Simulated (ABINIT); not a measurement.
# ScS (Fm-3m) in ABINIT: a series of runs, part 2 of 2

ABINIT 10.8.3 (patched build).

### Step 3. Equation of state, BLYP

run.abi reads:

```
ndtset 7
getwfk -1
scalecart1 3*0.9795861087
scalecart2 3*0.9864848297
scalecart3 3*0.9932883884
scalecart4 3*1.0000000000
scalecart5 3*1.0066227096
scalecart6 3*1.0131594038
scalecart7 3*1.0196128224

pp_dirpath "./"
pseudos "Sc.GGA_PBE-JTH.xml, S.GGA_PBE-JTH.xml"

acell 3.6529136316 3.6529136316 3.6529136316 Angstrom
rprim
     0.0000000000     0.7071067812     0.7071067812
     0.7071067812     0.0000000000     0.7071067812
     0.7071067812     0.7071067812     0.0000000000
ntypat 2
znucl 21 16
natom 2
typat 1 2
xred
     0.5000000000     0.5000000000     0.5000000000
     0.0000000000     0.0000000000     0.0000000000

ecut 20.0
pawecutdg 40.0

kptopt 1
ngkpt 9 9 9
nshiftk 1
shiftk 0.0 0.0 0.0

ixc -106131

nband 13
occopt 3
tsmear 0.05 eV

nstep 100
tolvrs 1.0e-9

iomode 3
prtwf 1
prtden 0
prteig 0
prtebands 0
enunit 2
```

Potentials or basis: JTH PAW PBE v2.0.

Started as:

```console
> abinit run.abi > log 2>&1
```

run.abo:

```text
.Version 10.8.3 of ABINIT
 DATASET    1 : space group Fm -3 m (#225); Bravais cF (face-center cubic)
================================================================================
 Values of the parameters that define the memory need for DATASET  1.
     intxc =       0    ionmov =       0      iscf =      17    lmnmax =      18
     lnmax =       6     mgfft =      30  mpssoang =       3    mqgrid =    3001
     natom =       2  nloc_mem =       2    nspden =       1   nspinor =       1
    nsppol =       1      nsym =      48    n1xccc =       1    ntypat =       2
    occopt =       3   xclevel =       2
       mpw =         944          nfft =       27000          nkpt =          35
 PAW method is used; the additional fine FFT grid is defined by:
   mgfftf=        40    nfftf =     64000
================================================================================
================================================================================
[... 71 lines left out ...]
 DATASET    7 : space group Fm -3 m (#225); Bravais cF (face-center cubic)
================================================================================
 Values of the parameters that define the memory need for DATASET  7.
     intxc =       0    ionmov =       0      iscf =      17    lmnmax =      18
     lnmax =       6     mgfft =      30  mpssoang =       3    mqgrid =    3001
     natom =       2  nloc_mem =       2    nspden =       1   nspinor =       1
    nsppol =       1      nsym =      48    n1xccc =       1    ntypat =       2
    occopt =       3   xclevel =       2
       mpw =        1065          nfft =       27000          nkpt =          35
 PAW method is used; the additional fine FFT grid is defined by:
   mgfftf=        45    nfftf =     91125
================================================================================
================================================================================

--------------------------------------------------------------------------------
------------- Echo of variables that govern the present computation ------------
--------------------------------------------------------------------------------
 -outvars: echo values of preprocessed input variables --------
            acell      6.9030063253E+00  6.9030063253E+00  6.9030063253E+00 Bohr
              amu      4.49559100E+01  3.20660000E+01
             ecut      2.00000000E+01 Hartree
           enunit           2
           getwfk          -1
              ixc     -106131
           jdtset        1    2    3    4    5    6    7
         kptrlatt        9    0    0      0    9    0      0    0    9
          kptrlen1     6.08588019E+01
          kptrlen2     6.12873992E+01
          kptrlen3     6.17100843E+01
          kptrlen4     6.21270569E+01
          kptrlen5     6.25385064E+01
          kptrlen6     6.29446120E+01
          kptrlen7     6.33455439E+01
            natom           2
            nband          13
           ndtset           7
            ngfft          30      30      30
          ngfftdg1         40      40      40
          ngfftdg2         40      40      40
          ngfftdg3         40      40      40
          ngfftdg4         40      40      40
          ngfftdg5         40      40      40
          ngfftdg6         40      40      40
          ngfftdg7         45      45      45
             nkpt          35
            nstep         100
             nsym          48
           ntypat           2
           occopt           3
        pawecutdg      4.00000000E+01 Hartree
         pawxcdev           0
           prtden           0
[... 42 lines left out ...]
            xcart1     4.7815190609E+00  4.7815190609E+00  4.7815190609E+00
                       0.0000000000E+00  0.0000000000E+00  0.0000000000E+00
            xcart2     4.8151928397E+00  4.8151928397E+00  4.8151928397E+00
                       0.0000000000E+00  0.0000000000E+00  0.0000000000E+00
            xcart3     4.8484021159E+00  4.8484021159E+00  4.8484021159E+00
                       0.0000000000E+00  0.0000000000E+00  0.0000000000E+00
            xcart4     4.8811625833E+00  4.8811625833E+00  4.8811625833E+00
                       0.0000000000E+00  0.0000000000E+00  0.0000000000E+00
            xcart5     4.9134891056E+00  4.9134891056E+00  4.9134891056E+00
                       0.0000000000E+00  0.0000000000E+00  0.0000000000E+00
            xcart6     4.9453957727E+00  4.9453957727E+00  4.9453957727E+00
                       0.0000000000E+00  0.0000000000E+00  0.0000000000E+00
            xcart7     4.9768959582E+00  4.9768959582E+00  4.9768959582E+00
                       0.0000000000E+00  0.0000000000E+00  0.0000000000E+00
             xred      5.0000000000E-01  5.0000000000E-01  5.0000000000E-01
                       0.0000000000E+00  0.0000000000E+00  0.0000000000E+00
            znucl       21.00000   16.00000

================================================================================

 chkinp: Checking input parameters for consistency, jdtset=   1.

 chkinp: Checking input parameters for consistency, jdtset=   2.
[... 31 lines left out ...]
 getcut: wavevector=  0.0000  0.0000  0.0000  ngfft=  30  30  30
         ecut(hartree)=     20.000   => boxcut(ratio)=   2.20619

 getcut : COMMENT -
  Note that boxcut > 2.2 ; recall that boxcut=Gcut(box)/Gcut(sphere) = 2
  is sufficient for exact treatment of convolution.
  Such a large boxcut is a waste : you could raise ecut
  e.g. ecut=   24.336298 Hartrees makes boxcut=2

 Fine grid specifications (used for densities):

 getcut: wavevector=  0.0000  0.0000  0.0000  ngfft=  40  40  40
         ecut(hartree)=     40.000   => boxcut(ratio)=   2.07771

--- Pseudopotential description ------------------------------------------------
- pspini: atom type   1  psp file is ./Sc.GGA_PBE-JTH.xml
 Pseudopotential format is: paw10
 basis_size (lnmax)=  6 (lmn_size= 18), orbitals=   0   0   1   1   2   2
 Spheres core radius: rc_sph= 2.41050872
 Shapefunction is BESSEL type: shapef(r,l)=aa(1,l)*jl(q(1,l)*r)+aa(2,l)*jl(q(2,l)*r)
 Radius for shape functions =  2.10063212
 Compensation charge density is not taken into account in XC energy/potential

- pspini: atom type   2  psp file is ./S.GGA_PBE-JTH.xml
 Pseudopotential format is: paw10
 basis_size (lnmax)=  4 (lmn_size=  8), orbitals=   0   0   1   1
 Spheres core radius: rc_sph= 1.90380259
 Shapefunction is SIN type: shapef(r)=[sin(pi*r/rshp)/(pi*r/rshp)]**2
 Radius for shape functions =  1.40128485
 Compensation charge density is not taken into account in XC energy/potential

   3.21645609E+02                                ecore*ucvol(ha*bohr**3)
--------------------------------------------------------------------------------

[... 1268 lines left out ...]
-Cartesian components of stress tensor (GPa)         [Pressure=  2.0051E+00 GPa]
- sigma(1 1)= -2.00510869E+00  sigma(3 2)=  0.00000000E+00
- sigma(2 2)= -2.00510869E+00  sigma(3 1)=  0.00000000E+00
- sigma(3 3)= -2.00510869E+00  sigma(2 1)=  0.00000000E+00

== END DATASET(S) ==============================================================
================================================================================

 -outvars: echo values of variables after computation  --------
            acell      6.9030063253E+00  6.9030063253E+00  6.9030063253E+00 Bohr
           etotal1    -5.7434318278E+01
           etotal2    -5.7436759038E+01
           etotal3    -5.7438725096E+01
           etotal4    -5.7440260622E+01
           etotal5    -5.7441408729E+01
           etotal6    -5.7442209095E+01
           etotal7    -5.7442679031E+01
            fcart1    -0.0000000000E+00 -0.0000000000E+00 -0.0000000000E+00
                      -0.0000000000E+00 -0.0000000000E+00 -0.0000000000E+00
            fcart2    -0.0000000000E+00 -0.0000000000E+00 -0.0000000000E+00
                      -0.0000000000E+00 -0.0000000000E+00 -0.0000000000E+00
            fcart3    -0.0000000000E+00 -0.0000000000E+00 -0.0000000000E+00
                      -0.0000000000E+00 -0.0000000000E+00 -0.0000000000E+00
            fcart4    -0.0000000000E+00 -0.0000000000E+00 -0.0000000000E+00
                      -0.0000000000E+00 -0.0000000000E+00 -0.0000000000E+00
            fcart5    -0.0000000000E+00 -0.0000000000E+00 -0.0000000000E+00
                      -0.0000000000E+00 -0.0000000000E+00 -0.0000000000E+00
[... 38 lines left out ...]
                       0.0000000000E+00  0.0000000000E+00  0.0000000000E+00
           xangst1     2.5302709188E+00  2.5302709188E+00  2.5302709188E+00
                       0.0000000000E+00  0.0000000000E+00  0.0000000000E+00
           xangst2     2.5480903152E+00  2.5480903152E+00  2.5480903152E+00
                       0.0000000000E+00  0.0000000000E+00  0.0000000000E+00
           xangst3     2.5656639073E+00  2.5656639073E+00  2.5656639073E+00
                       0.0000000000E+00  0.0000000000E+00  0.0000000000E+00
           xangst4     2.5830000000E+00  2.5830000000E+00  2.5830000000E+00
                       0.0000000000E+00  0.0000000000E+00  0.0000000000E+00
           xangst5     2.6001064589E+00  2.6001064589E+00  2.6001064589E+00
                       0.0000000000E+00  0.0000000000E+00  0.0000000000E+00
           xangst6     2.6169907401E+00  2.6169907401E+00  2.6169907401E+00
                       0.0000000000E+00  0.0000000000E+00  0.0000000000E+00
           xangst7     2.6336599203E+00  2.6336599203E+00  2.6336599203E+00
                       0.0000000000E+00  0.0000000000E+00  0.0000000000E+00
             xred      5.0000000000E-01  5.0000000000E-01  5.0000000000E-01
                       0.0000000000E+00  0.0000000000E+00  0.0000000000E+00
 Calculation completed.
```

What came out:

```yaml
Equilibrium_volume: "18.67 Å³/atom (rough: see the caveat)"
Bulk_modulus: 89 GPa (rough)
```

Energy against volume, from the lowest point:
```csv
volume (Å³/atom),energy (meV/atom)
16.199,113.75
16.544,80.55
16.889,53.80
17.233,32.90
17.578,17.28
17.923,6.39
18.267,0.00
```

Caveat: pressures at fixed basis lie under the slope of the energies; the minimum lies near or beyond the end of the volumes run; the PAW data sets were made with another functional, which shifts forces and pressure a little.

### Step 4. Band structure, rPW86PBE

run.abi reads:

```
# Datasets: ground state, then fixed potential
ndtset 2

# Pseudopotentials
pp_dirpath "./"
pseudos "Sc.GGA_PBE-JTH.xml, S.GGA_PBE-JTH.xml"

# Structure
acell 6.9030063207 6.9030063207 6.9030063207
rprim
     0.0000000000     0.7071067812     0.7071067812
     0.7071067812     0.0000000000     0.7071067812
     0.7071067812     0.7071067812     0.0000000000
ntypat 2
znucl 21 16
natom 2
typat 1 2
xred
     0.5000000000     0.5000000000     0.5000000000
     0.0000000000     0.0000000000     0.0000000000

# Plane-wave basis
ecut 20.0
pawecutdg 40.0

# Exchange and correlation
ixc -144130

# Bands and occupations
occopt 3
tsmear 0.00183747

# SCF cycle
nstep 100

# Output
iomode 3
prtwf 0
prteig 0
prtebands 0
prtden1 1

# Dataset 1
kptopt1 1
ngkpt1 9 9 9
nshiftk1 1
shiftk1 0.0 0.0 0.0
nband1 13
tolvrs1 1.0e-9

# Dataset 2: bands along G-X-W-K-G-L-U-W-L-K
iscf2 -2
getden2 1
nband2 17
nbdbuf2 2
tolwfr2 1.0e-12
kptopt2 -9
ndivsm2 5
prteig2 1
kptbounds2
     0.0000000000     0.0000000000     0.0000000000
     0.5000000000     0.0000000000     0.5000000000
     0.5000000000     0.2500000000     0.7500000000
     0.3750000000     0.3750000000     0.7500000000
     0.0000000000     0.0000000000     0.0000000000
     0.5000000000     0.5000000000     0.5000000000
     0.6250000000     0.2500000000     0.6250000000
     0.5000000000     0.2500000000     0.7500000000
     0.5000000000     0.5000000000     0.5000000000
     0.3750000000     0.3750000000     0.7500000000
```

Started as:

```console
> abinit run.abi > log 2>&1
```

The run converged. Its results:

* Free energy: -1567.3772 eV
* Pressure: 7.7 GPa
* Band gap on the k mesh: none (metal or under the smearing width)
* Valence electrons inside the program's atomic spheres: Sc 9.28; S 3.70

Levels at the corners of the path, in eV from the Fermi level:
| point | band 4 | band 5 | band 6 | band 7 | band 8 | band 9 | band 10 | band 11 | band 12 | band 13 |
| --- | --- | --- | --- | --- | --- | --- | --- | --- | --- | --- |
| Γ | -29.02 | -15.64 | -3.05 | -3.05 | -3.05 | -0.32 | -0.32 | -0.32 | 0.17 | 0.17 |
| X | -29.08 | -14.53 | -6.36 | -4.26 | -4.26 | -2.14 | 1.01 | 2.22 | 2.22 | 2.70 |
| W | -29.09 | -14.33 | -5.75 | -5.75 | -5.44 | 0.78 | 0.78 | 1.94 | 2.23 | 2.30 |
| K | -29.07 | -14.36 | -6.07 | -5.87 | -4.71 | -0.46 | 1.90 | 2.08 | 2.39 | 2.39 |
| Γ | -29.02 | -15.64 | -3.05 | -3.05 | -3.05 | -0.32 | -0.32 | -0.32 | 0.17 | 0.17 |
| L | -29.04 | -14.25 | -7.49 | -5.05 | -5.05 | 1.70 | 1.70 | 1.97 | 2.55 | 4.55 |
| U | -29.07 | -14.36 | -6.07 | -5.87 | -4.71 | -0.46 | 1.90 | 2.08 | 2.39 | 2.39 |
| W | -29.09 | -14.33 | -5.75 | -5.75 | -5.44 | 0.78 | 0.78 | 1.94 | 2.23 | 2.30 |
| L | -29.04 | -14.25 | -7.49 | -5.05 | -5.05 | 1.70 | 1.70 | 1.97 | 2.55 | 4.55 |
| K | -29.07 | -14.36 | -6.07 | -5.87 | -4.71 | -0.46 | 1.90 | 2.08 | 2.39 | 2.39 |

Caveat: the PAW data sets were made with another functional, which shifts forces and pressure a little.
